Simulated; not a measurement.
# MoN2 (P1) in the unnamed code: convergence with k mesh

Aim: find how far k mesh must go before the results for MoN2 settle, at LDA. This setting moves, with any that are tied to it; all else stays.

Everything below comes from runs of the unnamed code. Logs are shortened: lines on timing, memory, paths and dates and some standing lists are left out, and cuts for length are marked.

### 1 The cell of the first run

The typed cell holds 6 atoms: a = 5.681 Å, b = 5.681 Å, c = 4.185 Å, α = 110.97°, β = 110.97°, γ = 38.42°.

The cell comes from a database or a generator and needn't be the stable form of this composition.

The cell isn't the ideal one: atoms moved at random, drawn with an rms of 0.05 Å.

### 2 With k mesh 2 × 2 × 2

The input, input.yaml:

```yaml
crystal:
  lattice:
    - [5.364707, -1.869004, 0.0]
    - [5.364707, 1.869004, 0.0]
    - [-1.585762, 0.0, 3.873205]
  atoms:
    - { symbol: Mo, position: [0.617517, 0.619799, 0.313179] }
    - { symbol: Mo, position: [0.374753, 0.390202, 0.690081] }
    - { symbol: "N", position: [0.573819, 0.593114, 0.844341] }
    - { symbol: "N", position: [0.414336, 0.418939, 0.168595] }
    - { symbol: "N", position: [0.827093, 0.83466, 0.551041] }
    - { symbol: "N", position: [0.161658, 0.177372, 0.460735] }
hamiltonian:
  xc: lda
  pseudopotentials: { kind: paw, source: jth, xc_functional: pbe }
kpoints:
  mp_grid: { grid: [2, 2, 2] }
scf:
  occupations: { method: methfessel_paxton, width: 0.1 }
output:
  forces: true
  stress: true
  eigenvalues: true
```

Potentials or basis: JTH PAW.

On the command line:

```sh
$ dft run input.yaml --threads 2 --pin off --max-ram 5632MiB --backend cpu --events-out ev --progress --plain --runs-dir out
```

Run time: 5.1 s. Hardware: 2 threads of Arm Neoverse V1, shared host; peak memory 0.67 GiB.

What came out:

```yaml
Free_energy: -11172.3041 eV
Pressure: -16.7 GPa
Largest_force: 1.397 eV/Å
Band_gap_on_the_k_mesh: none (metal or under the smearing width)
```

### 3 With k mesh 3 × 3 × 3

Edit input.yaml of step 2 so:

```diff
@@ -16,3 +16,3 @@
 kpoints:
-  mp_grid: { grid: [2, 2, 2] }
+  mp_grid: { grid: [3, 3, 3] }
 scf:
```

Potentials or basis: JTH PAW.

On the command line:

```sh
$ dft run input.yaml --threads 2 --pin off --max-ram 5632MiB --backend cpu --events-out ev --progress --plain --runs-dir out
```

Run time: 15 s. Hardware: 2 threads of Arm Neoverse V1, shared host; peak memory 0.7 GiB.

What came out:

```yaml
Free_energy: -11171.9325 eV
Pressure: -15.2 GPa
Largest_force: 1.363 eV/Å
Band_gap_on_the_k_mesh: none (metal or under the smearing width)
```

### 4 With k mesh 4 × 4 × 3

Edit input.yaml of step 3 so:

```diff
@@ -16,3 +16,3 @@
 kpoints:
-  mp_grid: { grid: [3, 3, 3] }
+  mp_grid: { grid: [4, 4, 3] }
 scf:
```

On the command line:

```sh
$ dft run input.yaml --threads 2 --pin off --max-ram 5632MiB --backend cpu --events-out ev --progress --plain --runs-dir out
```

Wall time 26 s (2 threads of Arm Neoverse V1, shared host); peak memory 0.83 GiB.

What came out:

* Free energy: -11171.9973 eV
* Pressure: -15.5 GPa
* Largest force: 1.425 eV/Å
* Band gap on the k mesh: none (metal or under the smearing width)

### 5 With k mesh 4 × 4 × 4

Edit input.yaml of step 4 so:

```diff
@@ -16,3 +16,3 @@
 kpoints:
-  mp_grid: { grid: [4, 4, 3] }
+  mp_grid: { grid: [4, 4, 4] }
 scf:
```

On the command line:

```sh
$ dft run input.yaml --threads 2 --pin off --max-ram 5632MiB --backend cpu --events-out ev --progress --plain --runs-dir out
```

It took 36 s on 2 threads of Arm Neoverse V1, shared host; peak memory 0.93 GiB.

Results:

- Free energy: -11172.0290 eV
- Pressure: -15.5 GPa
- Largest force: 1.437 eV/Å
- Band gap on the k mesh: none (metal or under the smearing width)

### 6 With k mesh 6 × 6 × 5

Edit input.yaml of step 5 so:

```diff
@@ -16,3 +16,3 @@
 kpoints:
-  mp_grid: { grid: [4, 4, 4] }
+  mp_grid: { grid: [6, 6, 5] }
 scf:
```

Potentials or basis: JTH PAW.

On the command line:

```sh
$ dft run input.yaml --threads 2 --pin off --max-ram 5632MiB --backend cpu --events-out ev --progress --plain --runs-dir out
```

It took 96 s on 2 threads of Arm Neoverse V1, shared host; peak memory 1.6 GiB.

Results (log left out):

```yaml
Free_energy: -11172.0596 eV
Pressure: -15.5 GPa
Largest_force: 1.416 eV/Å
Band_gap_on_the_k_mesh: none (metal or under the smearing width)
```

### 7 With k mesh 7 × 7 × 6

Edit input.yaml of step 6 so:

```diff
@@ -16,3 +16,3 @@
 kpoints:
-  mp_grid: { grid: [6, 6, 5] }
+  mp_grid: { grid: [7, 7, 6] }
 scf:
```

On the command line:

```sh
$ dft run input.yaml --threads 2 --pin off --max-ram 5632MiB --backend cpu --events-out ev --progress --plain --runs-dir out
```

Wall time 2.6 min (2 threads of Arm Neoverse V1, shared host); peak memory 2.2 GiB.

Results (log left out):

| Quantity | Value |
| --- | --- |
| Free energy | -11172.0652 eV |
| Pressure | -15.6 GPa |
| Largest force | 1.415 eV/Å |
| Band gap on the k mesh | none (metal or under the smearing width) |

### 8 With k mesh 9 × 9 × 8

Edit input.yaml of step 7 so:

```diff
@@ -16,3 +16,3 @@
 kpoints:
-  mp_grid: { grid: [7, 7, 6] }
+  mp_grid: { grid: [9, 9, 8] }
 scf:
```

Potentials or basis: JTH PAW.

On the command line:

```sh
$ dft run input.yaml --threads 2 --pin off --max-ram 5632MiB --backend cpu --events-out ev --progress --plain --runs-dir out
```

What it wrote:

```text
Warning: the checks of this Mo dataset prove no rule for summing its radial tables, as where they were carried onto another mesh than they were made on, and Gregory's rule is taken, under which a leading mesh point left out moves its sums only by what lay on the interval it spanned. That does not make them correct, and they differ from Quantum ESPRESSO's on this file; a re-export a fraction of a mesh step off can move them. hamiltonian.pseudopotentials.radial_quadrature: simpson_from_first_knot sums it by `pw.x`'s rule; on a PAW file no value gives `pw.x`'s numbers. What more to know: hamiltonian.pseudopotentials.radial_quadrature, in the input reference
Warning: the checks of this N dataset prove no rule for summing its radial tables, as where they were carried onto another mesh than they were made on, and Gregory's rule is taken, under which a leading mesh point left out moves its sums only by what lay on the interval it spanned. That does not make them correct, and they differ from Quantum ESPRESSO's on this file; a re-export a fraction of a mesh step off can move them. hamiltonian.pseudopotentials.radial_quadrature: simpson_from_first_knot sums it by `pw.x`'s rule; on a PAW file no value gives `pw.x`'s numbers. What more to know: hamiltonian.pseudopotentials.radial_quadrature, in the input reference
Warning: RAYON_NUM_THREADS=2 ignored (pool sized by the plan → 2); use --threads N
Engine: dft, aarch64-unknown-linux-gnu
Pseudopotentials: kind: paw
Pseudopotential: Mo, paw, valence charge 14, recommended cutoff 1800 eV (normal), Mo.paw
Pseudopotential: N, paw, valence charge 5, recommended cutoff 1320 eV (normal), N.paw
Functional definition: SPW92
  exchange = slater_x
  correlation = pw_c
Crystal: 6 atoms, lattice volume = 77.671 Å³
Basis set: ecut = 1800 eV, 13479 PW (Γ)
Bands: 30, of which v1, the nominal top of the filled ones, is band 24 counted from 1 (23 counted from 0)
Symmetry: 1 space group operations
Space group: P1 (ITA 1), of the structure as read, at distance tolerance 4.3e-5 Å
k-points: 325 of 648 (time reversal used)
Non-local potential: Mo, projectors of the file, l = 0: 2, l = 1: 2, l = 2: 2
Non-local potential: N, projectors of the file, l = 0: 2, l = 1: 2
PAW form: soft (Blöchl's): semilocal exchange-correlation on the pseudo side does not see the compensation charge
PAW frozen core: Mo, regenerated for the run's functional, and the local potential with it (the file was generated under x = pbe(κ = 0.804, μ = 0.2195149727645171), c = pbe(β = 0.06672455060314922))
PAW frozen core: N, regenerated for the run's functional, and the local potential with it (the file was generated under x = pbe(κ = 0.804, μ = 0.2195149727645171), c = pbe(β = 0.06672455060314922))
PAW one-centre angular grid: Mo, 590 points (default); XC on 64 Gauss nodes
PAW one-centre angular grid: N, 110 points (default); XC on 64 Gauss nodes
Initial density: superposition of atomic densities (chi_scale 0.1, normalization cell, long waves kept (reshape's long-wave potential 0.01 eV rms))
Initial wavefunctions: pseudopotential atomic-orbital guess
Functional: x = slater, c = lda
SCF iter   1: F=—  HF=-11180.133739 eV  |F-HF|=—  |Δ(HF+E_count)|=         —  Δρ=2.07e-1  dr2=4.23e1  ethr=3.10e-3  ⟨swp⟩=6.1  Hψ=53415  notcnv=0
preconditioner: auto → Resta (q_TF=auto, 2.518 Å⁻¹)  ε∞=7.0  [insulator: Δε(μ)=2.346 eV  Ē_g=9.725 eV  σ=0.100 eV  W_gap=1.00  n_scr=18 (ndim 8)  ℏωp=23.8 eV  f_vac=0.001  D(μ)=-0.00/eV (n_scr^D=0)  ε∞_Penn≈7.0]
SCF iter   2: F=—  HF=-11173.450764 eV  |F-HF|=—  |Δ(HF+E_count)|=    6.68e0  S|Δr|=    0.00e0  Δρ=1.16e-1  dr2=1.00e1  ethr=3.10e-3  ⟨swp⟩=4.2  Hψ=28489  notcnv=0  defer=487
[... 10 lines left out ...]
SCF iter  12: F=—  HF=-11172.064273 eV  |F-HF|=—  |Δ(HF+E_count)|=   4.60e-8  S|Δr|=    0.00e0  Δρ=1.02e-5  dr2=1.60e-7  ethr=1.31e-9  ⟨swp⟩=2.1  Hψ=14489  notcnv=0  defer=433
SCF iter  13: F=-11172.064273 eV  HF=-11172.064273 eV  |F-HF|=1.58e-8  |Δ(HF+E_count)|=   1.13e-8  S|Δr|=    0.00e0  Δρ=4.32e-6  dr2=2.78e-8  ethr=2.08e-10  ⟨swp⟩=12.8  Hψ=47708  notcnv=0
SCF 1 converged in 13 iterations: F = -11172.064273 eV  dr2 = 2.78e-8
SCF converged after 13 iterations
Stability not checked: this state was not tested for a lower state beside it, because cold or Methfessel-Paxton smearing, or corrected tetrahedra, fill the levels in a way that the test cannot read (fill_not_monotonic; see scf.lower_state_search)
Free energy (F): -11172.064273 eV
Harris-Foulkes:  -11172.064273 eV  (|F-HF|=1.58e-8)
Internal energy: -11172.064225 eV  (E = F + TS)
E sigma→0 (E₀):  -11172.064261 eV
Entropy (-TS):   -0.000048 eV (-0.008 meV/atom)
Fermi energy:    9.505101 eV
Step filling:    the computed levels leave a gap of 0.0174 eV = 0.2 smearing widths at the electron count; against every level under it full and every level over it empty, smearing changes F+E_penalty+E_count by +0.123 meV and its σ→0 estimate by +0.135 meV
--- Per-component energies (eV) ---
  E_band       = -406.842739
  E_kinetic    = 1144.976380
  E_local      = -3908.977593  (includes V_loc(G=0)·N_el)
  E_nonlocal   = 1046.523576
  E_hartree    = 1253.751045
  E_xc         = -492.632091
  E_vxc        = -609.673152  (∫ρ·V_xc dr)
  E_paw        = -6777.487327  (= ΣΔE_a)
  E_vpaw       = -587.196625  (= ΣTr[D̂ρ^β])
  E_aug_tail   = -0.000119  (compensation charges beyond the density's cutoff)
  E_ewald      = -3439.482406
  E_core_change = 1.264310  (= ΣΔE_core)
  E_smearing   = -0.000048  (= −TS)
  E_closure    = -0.000000  (closes the sum)
  Σ components = -11172.064273   (vs F -11172.064273, Δ=0.00e0)
--- Forces (eV/Å), atoms counted from 1 ---
  atom   1  Mo    -0.28951809    -0.02417473    -0.62723097
  atom   2  Mo    -0.22091335     0.04705824     0.86394596
  atom   3  N     -0.51087678    -0.07732003     0.84248609
  atom   4  N      0.90858570     0.04567042    -1.08752785
  atom   5  N      0.06891733     0.11930091     0.59627382
  atom   6  N      0.04377704    -0.11053729    -0.58791464
  max |Σ_I F_I| component: 3.24e-5 eV/Å
--- Stress (GPa, compression-positive) ---
      -12.904113       0.354226       0.517002
        0.354226     -14.078217       0.614999
        0.517001       0.614999     -19.760787
  P = ⅓ Tr σ = -15.5810 GPa (-155.810 kbar)
--- Band table (eV; the first three rows and the last of 325) ---
  k-point 0: bands = ["-52.3262", "-52.2511", "-26.8359", "-26.4030", "-26.3794", "-26.3767", "-26.3172", "-26.2783", "-5.3360", "-4.0967", "-3.6339", "-3.2348", "3.6918", "4.3354", "5.0218", "5.5216", "6.0658", "6.1815", "6.8409", "7.6768", "7.7140", "8.1444", "8.8187", "8.8716", "9.7264", "10.9626", "11.3945", "11.9372", "13.3954", "13.6764"]
  k-point 1: bands = ["-52.3247", "-52.2526", "-26.8232", "-26.4132", "-26.3825", "-26.3799", "-26.3125", "-26.2848", "-5.2532", "-4.0377", "-3.6109", "-3.2302", "3.7032", "4.2286", "4.7304", "5.4569", "6.1168", "6.2356", "6.8690", "7.0053", "7.9364", "8.4071", "8.7344", "8.9222", "9.5279", "10.8459", "11.2518", "12.0281", "13.5909", "13.8829"]
  k-point 2: bands = ["-52.3209", "-52.2562", "-26.7893", "-26.4349", "-26.3984", "-26.3869", "-26.3038", "-26.2969", "-5.0454", "-3.8996", "-3.5408", "-3.2172", "3.6499", "4.0232", "4.3740", "5.3580", "5.5486", "6.3246", "6.5491", "6.7756", "7.8574", "8.6332", "8.8270", "8.9309", "9.5398", "10.2114", "11.7448", "12.0811", "13.4522", "14.0412"]
  k-point 324: bands = ["-52.3172", "-52.2558", "-26.7667", "-26.4745", "-26.4389", "-26.3964", "-26.3403", "-26.3064", "-4.2753", "-3.7671", "-3.3234", "-3.0497", "3.8300", "4.4394", "4.6438", "5.1073", "5.3339", "5.6817", "6.2798", "6.4655", "7.6466", "7.9817", "8.2752", "8.4346", "10.5191", "10.7913", "11.2014", "11.5865", "12.6895", "13.3449"]
```

Wall time 5.8 min (2 threads of Arm Neoverse V1, shared host); peak memory 4.2 GiB.

Results:

```
Free energy            : -11172.0643 eV
Pressure               : -15.6 GPa
Largest force          : 1.418 eV/Å
Band gap on the k mesh : none (metal or under the smearing width)
```

### 9 With k mesh 10 × 10 × 10

Edit input.yaml of step 8 so:

```diff
@@ -16,3 +16,3 @@
 kpoints:
-  mp_grid: { grid: [9, 9, 8] }
+  mp_grid: { grid: [10, 10, 10] }
 scf:
```

Potentials or basis: JTH PAW.

On the command line:

```sh
$ dft run input.yaml --threads 2 --pin off --max-ram 5632MiB --backend cpu --events-out ev --progress --plain --runs-dir out
```

Wall time 8 min (2 threads of Arm Neoverse V1, shared host).

The calculation hadn't finished when its time ran out.

### 10 Result

| k mesh | energy less the tightest run, at zero smearing (meV/atom) | pressure (GPa) | largest force (eV/Å) | SCF cycles | CPU time (s) | peak memory (GiB) |
| --- | --- | --- | --- | --- | --- | --- |
| 2 × 2 × 2 | -39.76 | -16.75 | 1.397 | 13 | 9.8 | 0.67 |
| 3 × 3 × 3 | 22.12 | -15.15 | 1.363 | 13 | 28 | 0.7 |
| 4 × 4 × 3 | 11.22 | -15.49 | 1.425 | 11 | 52 | 0.83 |
| 4 × 4 × 4 | 5.98 | -15.49 | 1.437 | 12 | 71 | 0.93 |
| 6 × 6 × 5 | 0.88 | -15.53 | 1.416 | 13 | 190 | 1.6 |
| 7 × 7 × 6 | -0.16 | -15.56 | 1.415 | 13 | 310 | 2.2 |
| 9 × 9 × 8 | 0.00 | -15.58 | 1.418 | 13 | 700 | 4.2 |
| 10 × 10 × 10 | timed out after 480 s | - | - | - | - | - |

Against the tightest run, the energy stays within 1 meV/atom from 6 × 6 × 5 on; the pressure stays within 0.1 GPa from 4 × 4 × 3 on; the largest force stays within 0.005 eV/Å from 6 × 6 × 5 on. Meshes of other sizes hit other points, so gaps and Fermi surfaces needn't settle smoothly. The tightest run that finished is the yardstick and may itself not be fully converged.
